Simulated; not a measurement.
A sound run on CoTe (P63/mmc), parallel moments (DFT, LDA, PAW with the program's default frozen-core files, scalar-relativistic):

```yaml
crystal:
  lattice:
    - [3.886, 0.0, 0.0]
    - [-1.943, 3.3653747191, 0.0]
    - [0.0, 0.0, 5.36]
  atoms:
    - { symbol: Co, position: [0.0, 0.0, 0.0], spin: 2.0 }
    - { symbol: Co, position: [0.0, 0.0, 0.5], spin: 2.0 }
    - { symbol: Te, position: [0.3333333333, 0.6666666667, 0.25] }
    - { symbol: Te, position: [0.6666666667, 0.3333333333, 0.75] }
magnetization:
  spin_polarized: true
kpoints:
  mp_grid: { grid: [9, 9, 6] }
scf:
  occupations: { method: fermi_dirac, width: 0.08 }
  lower_state_search: "off"
hamiltonian:
  xc: lda
  pseudopotentials: { kind: paw }
output:
  forces: true
  stress: true
  eigenvalues: true
  populations: true
```

It converged in 19 iterations. The moments died out: the run ends unmagnetised. Pressure -8.72 GPa.

The input is then changed, output keys apart:

```diff
-magnetization:
-  spin_polarized: true
+  max_iter: 80
```

Problem. How does the run end?

Solution. The program refused the input. The fault put in on purpose is a moment without spin polarisation; the log may name another complaint first.
```
Error: inconsistent input (magnetization.spin_polarized): false but per-atom `spin:`, `per_species`, `initial_magnetization`, `magnetic_field`, or `spin_locking` is set
```
